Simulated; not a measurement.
## C: from pressures at one cell to lattice constants

Space group Fd-3m:1 (No. 227). a = 3.567 Å, b = 3.567 Å, c = 3.567 Å, α = 90.00°, β = 90.00°, γ = 90.00°
```csv
atom,site,symmetry,x,y,z
C,8a,-43m,0.5000,0.0000,0.5000
```

The runs use the primitive cell with vectors (0.000, 1.783, 1.783), (1.783, 0.000, 1.783), (1.783, 1.783, 0.000) Å, to which the k mesh refers.

Symmetry: Fd-3m, No. 227, cubic system. Conventional cell: a = 3.567 Å, b = 3.567 Å, c = 3.567 Å, α = 90.00°, β = 90.00°, γ = 90.00°. Around C (site symmetry -43m) lie 4 C at 1.54 Å.

The cell is COD entry 9008564, as deposited and not checked against the literature; nothing was relaxed.

All-electron LAPW, scalar-relativistic.

Sampling and basis: a Γ-centred 20×20×20 k mesh, Fermi–Dirac smearing of 0.08 eV, basis error target 0.5 meV/atom, no spin polarisation.

With PBE, a Birch–Murnaghan fit over five volumes gives V0 = 5.69 Å³/atom, B0 = 433.5 GPa and B0′ = 3.70. At the listed cell (5.67 Å³/atom) the functionals give these pressures:

| functional | P (GPa) |
| --- | --- |
| PBE | 1.73 |
| LDA | -13.00 |
| PBEsol | -4.80 |
| r²SCAN | -2.64 |

Problem. Taking the stiffness at this cell, B = B0 + B0′P = 439.9 GPa, to hold for all functionals, estimate each one's zero-pressure volume for this shape.

Solution. Murnaghan's form from the cell, V0 = V (1 − B0′P/B)^(−1/B0′), gives LDA 5.52, PBEsol 5.61, r²SCAN 5.64 Å³/atom, against 5.69 for PBE; in length, LDA -1.1 %, PBEsol -0.5 %, r²SCAN -0.3 % from PBE. Each functional's own stiffness differs, by 20 to 30 % at times, and the shifts of volume are uncertain by as much.

Problem. A second LDA run at V/V(cell) = 0.96 gives 5.48 GPa. Use both LDA points to improve its estimate.

Solution. The mean modulus over that step is −ΔP/Δln V = 453 GPa. A Murnaghan curve with the same B0′ through both points has B0 = 467 GPa and V0 = 5.51 Å³/atom, which confirms the first estimate of 5.52.

Timing: 17 timed runs behind this (inputs of 2 atoms) needed 10 to 17 s of wall time each (median 12 s), on one thread of Arm Neoverse V1 or Intel Xeon Platinum 8488C (Sapphire Rapids), where recorded. Launch command of the longest: `dft run input.yaml --threads 1 --pin off --max-ram 2048MiB --backend cpu --events-out ev --progress --plain --runs-dir out`. Some hosts were shared with other jobs. The program was a development build.
